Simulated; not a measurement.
SiS₂: the gap under strain

SiS₂, I-42d, a = 5.500 Å, c = 8.608 Å. The structure is a COD entry; whether it is the stable form wasn't checked. The program: PBEsol, PAW, 420 eV, Γ-centred 4×4×4 mesh on 12 atoms, Gaussian smearing 0.02 eV; no spin polarisation. Series: biaxial strain in the a-b plane, c and atoms relaxed; x is the strain in per cent. The gap is sought over the whole zone.

| x (%) | gap y (eV) |
| --- | --- |
| -4.5 | 2.614 |
| -3.0 | 2.695 |
| -1.5 | 2.791 |
| 0.0 | 2.898 |
| 1.5 | 3.010 |
| 3.0 | ? |
| 4.5 | 3.217 |

Fit y = E0 + c1 x + c2 x² to the other rows, give the deformation potential for this strain, and predict the missing gap.

Least squares on the rows shown. y = 2.8972 + 0.067990 x + 0.00084656 x². The deformation potential is 100 c1 = 6.80 eV per unit strain. With a term in x³ added, the coefficient of x becomes 0.07346, 8 % more, which shows how far this figure hangs on the form. At x = 3.0 the fit asked for gives 3.109 eV. The run gave 3.119 eV, so the fit is 0.010 eV too low, within twice the rms miss on the fitted rows (0.006 eV). Note that a band edge changes its point in the zone among the fitted rows.

Semilocal functionals give gaps under the measured ones; changes of the gap mostly carry over better.

Cost: 14 of the runs behind this (inputs of 12 atoms) took 9 s to 1.9 min of wall time each (median 72 s), on one thread of Arm Neoverse V2 or Intel Xeon Platinum 8488C (Sapphire Rapids). The hosts were shared with other jobs. The program was a development build.
